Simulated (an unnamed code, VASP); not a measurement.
# Two plane-wave programs on MgSi2

```
CELL_PARAMETERS angstrom
3.68751 0.00000 0.00000
-1.84376 3.19348 0.00000
0.00000 0.00000 4.83048
ATOMIC_POSITIONS crystal
Mg 0.00000 0.00000 0.00000
Si 0.66667 0.33333 0.60329
Si 0.33333 0.66667 0.39671
```

The cell comes from a database or a generator and needn't be the stable form of this composition.

Alike in both runs: task single point; functional PBEsol; k mesh 12 × 12 × 8; occupations gaussian, width 0.15 eV; no spin polarisation.

```csv
,VASP,unnamed code
version,VASP 6.6.1,unnamed code
potentials or method,"VASP PAW PBE potentials, release 64 (Mg, Si)","scalar-relativistic, plane waves, PAW"
plane-wave cutoff (eV),520,420
valence electrons in the cell,10,18
```

The unnamed code gave:

* gap on the k mesh at the Fermi level (eV): none
* pressure (GPa): 0.0
* largest component of the traceless stress (GPa): 0.57
* rms of the force components (eV/Å): 0.006

**Question.** Which values does VASP return?

**Answer.** gap on the k mesh at the Fermi level (eV): none; pressure (GPa): 0.0; largest component of the traceless stress (GPa): 0.64; rms of the force components (eV/Å): 0.002.

Atom by atom the forces differ by 0.004 eV/Å (rms over components). A gap of «none» marks a metal or a gap that the smearing closes. The two sets of potentials don't hold the same shells in valence.

Caveats: the PAW data sets were made with another functional, which shifts forces and pressure a little (VASP).

Run times:

|  | VASP | unnamed code |
| --- | --- | --- |
| wall time | not given | 10 s |
| run on | 1 core | 1 thread |
| processor | Intel Xeon Platinum 8488C (Sapphire Rapids) | Intel Xeon at 2.5 GHz (Skylake/Cascade Lake) |
| launch command | `mpirun -np 1 vasp_std > vasp.out` | `dft run input.yaml --threads 1 --pin off --max-ram 2560MiB --backend cpu --events-out ev --progress --plain --runs-dir out` |

Each time is that of a single run on a host shared with other jobs, which can slow it. A time includes anything else that the run computed. The unnamed code was a development build. These times show the scale of the cost.
